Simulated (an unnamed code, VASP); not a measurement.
## One calculation of SnS, two programs

```
Sn S
1.0
     2.02745   -5.67263    0.00000
     2.02745    5.67263    0.00000
     0.00000    0.00000    4.06138
Sn S
2 2
Cartesian
  2.0274 -4.2752 1.0153
  2.0274 4.2752 3.0460
  2.0274 -1.6772 1.0153
  2.0274 1.6772 3.0460
```

Measurements of this composition are mostly on another form, of space group No. 62.

Alike in both runs: functional PBE; dispersion D3(BJ); k mesh 10 × 10 × 10; occupations gaussian, width 0.02 eV; no spin polarisation.

The unnamed code relaxed the structure, and its values are those at the end. VASP's run is a single point on that final structure, the one shown.

|  | VASP | unnamed code |
| --- | --- | --- |
| version | VASP 6.6.1 | unnamed code |
| potentials or method | VASP PAW PBE potentials, release 64 (Sn_d, S) | scalar-relativistic, plane waves, PAW |
| plane-wave cutoff (eV) | 520 | 420 |
| valence electrons in the cell | 40 | 40 |

The unnamed code gave:

* gap on the k mesh at the Fermi level (eV): 0.18
* least direct gap on the mesh (eV): 0.61
* pressure (GPa): 0.0

Problem. What did VASP give for the same quantities?

Solution. gap on the k mesh at the Fermi level (eV): 0.16; least direct gap on the mesh (eV): 0.61; pressure (GPa): 0.0.

With one functional, cell and mesh, what is left measures potentials, basis and numerics.

Caveats: spin-orbit coupling is left out, which moves the levels of the heavy elements; the cell was measured hot, at 905 K. A k mesh can miss the band edges.
